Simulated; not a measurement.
# Nb2O5 (C2/m): a series of runs

Aim: see how the results for Nb2O5 move with the level of theory and the settings. Levels: PBEsol, LDA. Tasks: band structure.

All numbers are computed with an electronic-structure code; they aren't measurements. Logs are shortened: lines on timing, memory, paths and dates and some standing lists are left out, and cuts for length are marked.

## (1) The structure

It takes space group C2/m (No. 12, monoclinic). Conventional cell: a = 13.007 Å, b = 3.859 Å, c = 4.019 Å, α = 90.00°, β = 90.84°, γ = 90.00°. Around Nb (site symmetry m) lie 4 O at 1.80 to 2.01 Å. Around O (site symmetry m) lie 3 Nb at 2.01 to 2.21 Å. O (site symmetry 2/m) is surrounded by 2 Nb at 1.92 Å. O (site symmetry m) has 1 Nb at 1.80 Å as nearest neighbours.

The cell comes from a database or a generator and needn't be the stable form of this composition.

## (2) Band structure, PBEsol

The input, input.yaml:

```yaml
crystal:
  lattice:
    - [6.50374274, -1.9294121456, 0.0]
    - [6.50374274, 1.9294121456, 0.0]
    - [-0.0588419204, 0.0, 4.0181868313]
  atoms:
    - { symbol: Nb, position: [0.14652102, 0.14652102, 0.06806072] }
    - { symbol: Nb, position: [0.85347898, 0.85347898, 0.93193928] }
    - { symbol: O, position: [0.31489838, 0.31489838, 0.99456797] }
    - { symbol: O, position: [0.68510162, 0.68510162, 0.00543203] }
    - { symbol: O, position: [0.0, 0.0, 0.0] }
    - { symbol: O, position: [0.149038, 0.149038, 0.51562655] }
    - { symbol: O, position: [0.850962, 0.850962, 0.48437345] }
hamiltonian:
  xc: pbesol
  pseudopotentials: { kind: paw }
kpoints:
  mp_grid: { grid: [7, 7, 7] }
  band_path:
    path:
      - [[0.0, 0.0, 0.0], [0.4999751291, 0.4999751291, -0.9989504714], [-2.0788955048, -2.0788955048, -1.4700454133], [0.5, 0.5, -0.5], [0.7290362207, 0.2709637793, -0.5]]
      - [[0.2709637793, -0.2709637793, 0.5], [0.0, 0.0, 0.5], [3.0788457631, 3.0788457631, 0.4721444706], [3.0788955048, 3.0788955048, 0.4700454133]]
      - [[-2.0788457631, -3.0788457631, -0.4721444706], [0.5000248709, -0.4999751291, -0.0010495286], [0.5, -0.5, 0.0], [0.0, 0.0, 0.0], [0.5, 0.0, -0.5]]
      - [[0.5, 0.0, 0.0], [0.0, 0.0, 0.0]]
    npoints: 10
scf:
  occupations: { method: fermi_dirac, width: 0.05 }
  n_extra_bands: 17
output:
  forces: true
  stress: true
  eigenvalues: true
  fatbands: false
  write_density: true
  write_potential: true
  elf: true
  volumetric_format: npy
```

Potentials or basis: built-in PAW.

Run with:

```sh
> dft run input.yaml --threads 4 --pin off --max-ram 11264MiB --backend cpu --events-out ev --progress --plain --runs-dir out
```

Output:

```text
Warning: RAYON_NUM_THREADS=4 ignored (pool sized by the plan → 4); use --threads N
scf.n_extra_bands = 17 over 28 filled bands (N_el = 56.0): the run solves 45 bands
Engine: dft, aarch64-unknown-linux-gnu
Pseudopotentials: kind: paw
Pseudopotential: Nb, paw, valence charge 13, recommended cutoff 420 eV (normal), Nb.paw
Pseudopotential: O, paw, valence charge 6, recommended cutoff 420 eV (normal), O.paw
Functional definition: PBEsol
  exchange = pbesol_x
  correlation = pbesol_c
Crystal: 7 atoms, lattice volume = 100.844 Å³
Basis set: ecut = 420 eV, 1981 PW (Γ), exchange–correlation on 96×96×54 points (8 copies of the dense FFT grid, shifted against one another)
Bands: 45, of which v1, the nominal top of the filled ones, is band 28 counted from 1 (27 counted from 0)
Symmetry: 4 space group operations
Space group: C2/m (ITA 12), of the structure as read, at distance tolerance 4.7e-5 Å
k-points: 100 of 343
Non-local potential: Nb, projectors of the file, l = 0: 3, l = 1: 2, l = 2: 2, l = 3: 1
Non-local potential: O, projectors of the file, l = 0: 2, l = 1: 2, l = 2: 1
PAW form: soft (Blöchl's): semilocal exchange-correlation on the pseudo side does not see the compensation charge
PAW frozen core: Nb, regenerated for the run's functional, and the local potential with it (the file was generated under x = pbe(κ = 0.804, μ = 0.2195149727645171), c = pbe(β = 0.06672455060314922))
PAW frozen core: O, regenerated for the run's functional, and the local potential with it (the file was generated under x = pbe(κ = 0.804, μ = 0.2195149727645171), c = pbe(β = 0.06672455060314922))
PAW one-centre angular grid: Nb, 590 points (default); XC on 64 Gauss nodes
PAW one-centre angular grid: O, 110 points (default); XC on 64 Gauss nodes
Initial density: superposition of atomic densities (neutral atoms: chi_scale 0, normalization atom), corrected by the library's trained network
Initial wavefunctions: pseudopotential atomic-orbital guess
Functional: x = pbesol(κ = 0.804, μ = 0.12345679012345678), c = pbesol(β = 0.046)
SCF iter   1: F=—  HF=-11801.194907 eV  |F-HF|=—  |Δ(HF+E_count)|=         —  Δρ=1.76e-2  dr2=2.77e-1  ethr=1.77e-3  ⟨swp⟩=6.0  Hψ=19335  notcnv=0  defer=344
preconditioner: auto → Resta (q_TF=auto, 2.474 Å⁻¹)  ε∞=3.7  [insulator: Δε(μ)=1.983 eV  Ē_g=14.207 eV  σ=0.050 eV  W_gap=1.00  n_scr=28 (ndim 8)  ℏωp=23.4 eV  f_vac=0.167  D(μ)=0.00/eV (n_scr^D=0)  ε∞_Penn≈3.7]
SCF iter   2: F=—  HF=-11801.153697 eV  |F-HF|=—  |Δ(HF+E_count)|=   4.12e-2  Δρ=8.62e-3  dr2=7.50e-2  ethr=4.95e-4  ⟨swp⟩=2.6  Hψ=7544  notcnv=0  defer=985
SCF iter   3: F=—  HF=-11801.139687 eV  |F-HF|=—  |Δ(HF+E_count)|=   1.40e-2  Δρ=1.83e-3  dr2=2.51e-3  ethr=1.34e-4  ⟨swp⟩=2.0  Hψ=5748  notcnv=0  defer=985
SCF iter   4: F=—  HF=-11801.139894 eV  |F-HF|=—  |Δ(HF+E_count)|=   2.07e-4  Δρ=9.24e-4  dr2=7.50e-4  ethr=4.49e-6  ⟨swp⟩=2.0  Hψ=6047  notcnv=0  defer=985
SCF iter   5: F=—  HF=-11801.139826 eV  |F-HF|=—  |Δ(HF+E_count)|=   6.87e-5  Δρ=2.61e-4  dr2=4.80e-5  ethr=1.34e-6  ⟨swp⟩=2.0  Hψ=5262  notcnv=0  defer=985
SCF iter   6: F=—  HF=-11801.139675 eV  |F-HF|=—  |Δ(HF+E_count)|=   1.50e-4  Δρ=1.06e-4  dr2=1.34e-5  ethr=8.58e-8  ⟨swp⟩=2.3  Hψ=5575  notcnv=0  defer=985
SCF iter   7: F=—  HF=-11801.139674 eV  |F-HF|=—  |Δ(HF+E_count)|=   1.08e-6  Δρ=4.47e-5  dr2=2.61e-6  ethr=2.39e-8  ⟨swp⟩=2.0  Hψ=5015  notcnv=0  defer=985
SCF iter   8: F=—  HF=-11801.139675 eV  |F-HF|=—  |Δ(HF+E_count)|=   1.51e-7  Δρ=1.44e-5  dr2=2.58e-7  ethr=4.66e-9  ⟨swp⟩=2.1  Hψ=4898  notcnv=0  defer=985
SCF iter   9: F=-11801.139675 eV  HF=-11801.139675 eV  |F-HF|=1.82e-8  |Δ(HF+E_count)|=   3.23e-7  Δρ=3.63e-6  dr2=1.59e-8  ethr=1.79e-10  ⟨swp⟩=15.7  Hψ=31526  notcnv=0
SCF 1 converged in 9 iterations: F = -11801.139675 eV  dr2 = 1.59e-8
NSCF: frozen V_eff on 124 k-points
SCF converged after 9 iterations
Free energy (F): -11801.139675 eV
Harris-Foulkes:  -11801.139675 eV  (|F-HF|=1.82e-8)
Internal energy: -11801.139675 eV  (E = F + TS)
E sigma→0 (E₀):  -11801.139675 eV
Fermi energy:    7.013925 eV
--- Per-component energies (eV) ---
  E_band       = -504.067679
  E_kinetic    = 1652.439060
  E_local      = -4765.702142  (includes V_loc(G=0)·N_el)
  E_nonlocal   = 473.941592
  E_hartree    = 1706.534127
  E_xc         = -709.135557
  E_vxc        = -886.721426  (∫ρ·V_xc dr)
  E_paw        = -6793.207700  (= ΣΔE_a)
  E_vpaw       = -391.106497  (= ΣTr[D̂ρ^β])
  E_aug_tail   = 0.012167  (compensation charges beyond the density's cutoff)
  E_ewald      = -3366.575079
  E_core_change = 0.553857  (= ΣΔE_core)
  E_smearing   = -0.000000  (= −TS)
  E_closure    = -0.000000  (closes the sum)
  Σ components = -11801.139675   (vs F -11801.139675, Δ=0.00e0)
--- Forces (eV/Å), atoms counted from 1 ---
  atom   1  Nb     0.01357268     0.00000000     0.30432792
  atom   2  Nb    -0.01357268     0.00000000    -0.30432792
  atom   3  O     -0.01072452     0.00000000    -0.07183064
  atom   4  O      0.01072452     0.00000000     0.07183064
  atom   5  O      0.00000000     0.00000000     0.00000000
  atom   6  O     -0.03855233     0.00000000    -0.59884362
  atom   7  O      0.03855233     0.00000000     0.59884362
  max |Σ_I F_I| component: 0.00e0 eV/Å
--- Stress (GPa, compression-positive) ---
       -6.568070       0.000000       0.034003
        0.000000      -5.997833       0.000000
        0.034003       0.000000      -7.765261
  P = ⅓ Tr σ = -6.7771 GPa (-67.771 kbar)
--- Band table (eV; the first three rows and the last of 100) ---
  k-point 0: bands = ["-48.8116", "-48.7908", "-25.1995", "-25.0058", "-24.9926", "-24.9684", "-24.9011", "-24.8937", "-11.7245", "-11.1209", "-10.4687", "-10.3955", "-10.3549", "1.3643", "1.3985", "1.5316", "3.0927", "3.1391", "3.6110", "3.8657", "4.0051", "4.1517", "4.4626", "4.4952", "4.7481", "4.8542", "4.9918", "5.1689", "8.2894", "8.6253", "8.9256", "10.1587", "10.3172", "10.9605", "11.1945", "12.1534", "12.2747", "12.7941", "13.0066", "16.2558", "16.6873", "18.9151", "20.5857", "20.9454", "21.0306"]
  k-point 1: bands = ["-48.8112", "-48.7905", "-25.1986", "-25.0278", "-25.0138", "-24.9676", "-24.9004", "-24.8939", "-11.7030", "-11.1145", "-10.4495", "-10.2558", "-10.1775", "1.3503", "1.3886", "1.5035", "2.6052", "3.1342", "3.1742", "3.7181", "3.8550", "3.9956", "4.3408", "4.5330", "4.5944", "4.6237", "4.7533", "5.0821", "8.5897", "8.9894", "9.2865", "10.3122", "10.4114", "10.9719", "11.5058", "12.3031", "12.7737", "13.0258", "13.6449", "16.3847", "16.7924", "18.3002", "20.6419", "20.8525", "21.4510"]
  k-point 2: bands = ["-48.8105", "-48.7897", "-25.1966", "-25.0772", "-25.0610", "-24.9657", "-24.8988", "-24.8935", "-11.6650", "-11.1032", "-10.4398", "-9.8656", "-9.7484", "1.2244", "1.3641", "1.4210", "1.9574", "2.1496", "2.5480", "3.0888", "3.4660", "3.8339", "4.0426", "4.1810", "4.3371", "4.6877", "4.6984", "5.4207", "9.0956", "9.7567", "10.0421", "10.7248", "10.7808", "11.0245", "12.1198", "12.4190", "12.7930", "14.2842", "14.9771", "16.4720", "17.1802", "17.6558", "20.1911", "20.8162", "21.2038"]
  k-point 99: bands = ["-48.8064", "-48.7913", "-25.1267", "-25.1229", "-25.0676", "-25.0311", "-24.9654", "-24.9107", "-11.3554", "-11.0154", "-10.5057", "-9.4806", "-9.3793", "0.6010", "0.8114", "1.0917", "1.1836", "2.0829", "2.3023", "2.6100", "3.3700", "3.4241", "3.8654", "3.9417", "4.1842", "4.9505", "5.1850", "5.7404", "8.9311", "10.1176", "10.4381", "10.7012", "10.8265", "11.3769", "11.5931", "13.6712", "14.3210", "14.9334", "15.5742", "16.2020", "16.8898", "18.6382", "19.9972", "20.1862", "20.2497"]
```

It took 12 s on 4 threads of Arm Neoverse V2, shared host; peak memory 0.7 GiB.

What came out:

| Property | Result |
| --- | --- |
| Free energy | -11801.1397 eV |
| Pressure | -6.8 GPa |
| Largest force | 0.600 eV/Å |
| Band gap on the k mesh | 2.21 eV, indirect (least direct gap 2.82 eV) |
| Band gap along the path | 2.14 eV, indirect (least direct gap 2.77 eV) |

Forces on the atoms (eV/Å):
```
Nb   0.014  0.000  0.304
Nb  -0.014  0.000 -0.304
O   -0.011  0.000 -0.072
O    0.011  0.000  0.072
O    0.000  0.000  0.000
O   -0.039  0.000 -0.599
O    0.039  0.000  0.599
```

Stress tensor (GPa, compression positive):
```
-6.57  0.00  0.03
 0.00 -6.00  0.00
 0.03  0.00 -7.77
```

Levels at the corners of the path, in eV from the valence-band top:
```csv
point,band 24,band 25,band 26,band 27,band 28,band 29,band 30,band 31,band 32,band 33
Γ,-1.41,-1.15,-1.05,-0.91,-0.73,2.39,2.72,3.02,4.26,4.41
Y,-1.29,-1.16,-1.15,-1.03,-0.84,2.14,2.76,2.97,4.04,4.55
F,-1.97,-1.69,-1.25,-1.18,-0.19,3.46,4.45,4.77,5.19,5.33
L,-1.63,-1.49,-1.43,-1.01,-0.13,3.25,4.49,4.66,5.03,5.15
I,-2.31,-1.78,-0.41,-0.11,-0.05,2.84,4.14,4.68,5.17,5.52
I1,-2.31,-1.78,-0.41,-0.11,-0.05,2.84,4.14,4.68,5.17,5.52
Z,-1.98,-1.74,-1.26,-1.17,-0.18,3.48,4.46,4.80,5.25,5.29
H,-1.97,-1.69,-1.25,-1.18,-0.19,3.46,4.46,4.78,5.19,5.33
F1,-1.97,-1.69,-1.25,-1.18,-0.19,3.46,4.45,4.77,5.19,5.33
H1,-1.97,-1.69,-1.25,-1.18,-0.19,3.46,4.46,4.78,5.19,5.33
Y1,-1.29,-1.16,-1.15,-1.03,-0.84,2.14,2.76,2.97,4.04,4.55
X,-1.29,-1.16,-1.15,-1.03,-0.84,2.14,2.76,2.97,4.04,4.55
Γ,-1.41,-1.15,-1.05,-0.91,-0.73,2.39,2.72,3.02,4.26,4.41
N,-2.14,-1.55,-0.43,-0.15,0.00,2.77,4.20,4.70,5.19,5.41
M,-1.48,-1.15,-1.12,-1.01,-0.90,2.50,2.86,3.69,4.10,4.36
Γ,-1.41,-1.15,-1.05,-0.91,-0.73,2.39,2.72,3.02,4.26,4.41
```

Caveat: the k mesh misses the band edges, so the gap on the mesh is wider than the one along the path; the pressure holds a Pulay correction of +0.6 GPa for the finite cutoff; the PAW data sets come from PBE, with cores solved anew for the run's functional, which leaves a small shift of forces and pressure.

(Continued in part 2 of 2.)
